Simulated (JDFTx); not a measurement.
A run of JDFTx 1.7.0 (patched build):

The input GaAs.in:

```
lattice Hexagonal 7.5467921916 12.4459425960
coords-type Lattice
ion As     0.6666666667     0.3333333333     0.8740159000 1
ion As     0.3333333333     0.6666666667     0.3740159000 1
ion Ga     0.6666666667     0.3333333333     0.4999841000 1
ion Ga     0.3333333333     0.6666666667     0.9999841000 1

ion-species pseudo/As.upf
ion-species pseudo/Ga.upf
elec-cutoff 42 336
elec-ex-corr gga-PBE
kpoint-folding 5 5 3
elec-smearing Fermi 0.0018374661
elec-n-bands 37
electronic-SCF nIterations 100 energyDiffThreshold 1e-09
electronic-minimize nIterations 30 energyDiffThreshold 1e-7
converge-empty-states yes
forces-output-coords Cartesian

dump-name run.$VAR
dump End Ecomponents EigStats BandEigs Kpoints Forces Stress State ElecDensity Dtot KEdensity
```

Potentials or basis: PseudoDojo-SR-PBE-0.5-standard.

The run is started by

```sh
$ jdftx -c 1 -i GaAs.in -o GaAs.out
```

Hardware: 1 thread of Intel(R) Xeon(R) Platinum 8259CL CPU @ 2.50GHz (Skylake/Cascade Lake) (shared host).

Question: Estimate the wall time of this run.

Answer: Wall time 3 min on 1 thread of Intel(R) Xeon(R) Platinum 8259CL CPU @ 2.50GHz (Skylake/Cascade Lake) (shared host), peak memory 0.23 GiB. Counts: scf iterations 15, bands 37, k points 10, plane waves 7979.
